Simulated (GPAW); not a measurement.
MnAu:

```xyz
2
Lattice="3.1887 0.0000 0.0000 0.0000 3.1887 0.0000 0.0000 0.0000 3.3099" Properties=species:S:1:pos:R:3 pbc="T T T"
Au    0.0000    0.0000    0.0000
Mn    1.5944    1.5944    1.6549
```

The cell comes from a database or a generator and needn't be the stable form of this composition.

- Program: GPAW 26.7.0
- Task: relaxation of cell and atoms
- Functional: PBEsol
- Potentials or basis: PAW data sets generated in the run's folder for this functional
- Cutoff: 600 eV
- Basis: pw
- k mesh: 6 × 6 × 5
- Occupations: fermi-dirac, width 0.05 eV
- Spin: collinear spin, ferromagnetic start
- Starting moments: [0.0, 4.0] μB

At the start: pressure -7.7 GPa; volume 16.83 Å³/atom.

Task: How do energy, volume and symmetry change on relaxing?

Result: Over 6 steps the energy falls by 25.2 meV/atom and the volume is 15.86 Å³/atom (-5.7 %); space group P4/mmm (No. 123, to 0.05 Å); moment 4.01 μB per cell.

The path:
```csv
step,energy change (eV),largest force (eV/Å),pressure (GPa),volume (Å³)
1,0.0000,0.0000,-7.68,33.65
2,-0.0242,0.0000,-5.71,33.08
3,-0.0492,0.0000,0.79,31.55
4,-0.0497,0.0000,-0.02,31.72
5,-0.0498,0.0000,-0.05,31.72
6,-0.0503,0.0000,-0.09,31.72
```

Final structure:
```
Au Mn
1.0
     3.10829    0.00000    0.00000
     0.00000    3.10829    0.00000
     0.00000    0.00000    3.28321
Au Mn
1 1
Direct
  0.00000 0.00000 0.00000
  0.50000 0.50000 0.50000
```

Caveat: the k mesh is coarse (spacing up to 0.38 Å⁻¹), so the values aren't converged; with these Cu and Au data sets, volumes or pressures lay over 1.5 % or 2 GPa off other programs in two to four cells of ten; each step starts from the last one's moments, so a moment once lost doesn't come back; the real-space grid changes only in steps as the cell moves.

The PBEsol cell relaxation behind this (2 atoms in its input) took 3 min (wall time) on one thread of Arm Neoverse V1. The host was shared, so the time is rough.
